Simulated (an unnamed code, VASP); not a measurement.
**One calculation of Ni, two programs**

```xyz
1
Lattice="0.0000 1.7589 1.7589 1.7589 0.0000 1.7589 1.7589 1.7589 0.0000" Properties=species:S:1:pos:R:3 pbc="T T T"
Ni    0.0000    0.0000    0.0000
```

Alike in both runs: functional PBE; k mesh 18 × 18 × 18; occupations gaussian, width 0.1 eV; collinear spin.

The unnamed code relaxed the structure, and its values are those at the end. VASP's run is a single point on that final structure, the one shown.

|  | VASP | unnamed code |
| --- | --- | --- |
| version | VASP 6.6.1 | unnamed code |
| potentials or method | VASP PAW PBE potentials, release 64 (Ni) | scalar-relativistic, plane waves, PAW |
| plane-wave cutoff (eV) | 520 | 420 |
| valence electrons in the cell | 10 | 18 |

VASP gave:

```
gap on the k mesh at the Fermi level (eV)                     : none
pressure (GPa)                                                : 0.0
net moment per atom (μB)                                      : 0.62
size of the moment on the site where the two differ most (μB) : 0.63
```

Which values does the unnamed code return?

gap on the k mesh at the Fermi level (eV): none; pressure (GPa): 0.0; net moment per atom (μB): 0.62; size of the moment on the site where the two differ most (μB): 0.66.

Site moments also hang on the region over which each program counts them. A gap of «none» marks a metal or a gap that the smearing closes. The functional is the same, so the differences come from potentials, cutoffs and numerics. The two sets of potentials don't hold the same shells in valence.

Run times:

- unnamed code: 12 s of wall time on 2 threads of an Arm Neoverse V1, started by `dft run input.yaml --threads 2 --pin off --max-ram 5120MiB --backend cpu --events-out ev --progress --plain --runs-dir out`.

Each run was timed once on a shared host, so it is rough. The unnamed code's time covers its whole relaxation, of 4 steps. The unnamed code was a development build. These times show the scale of the cost.
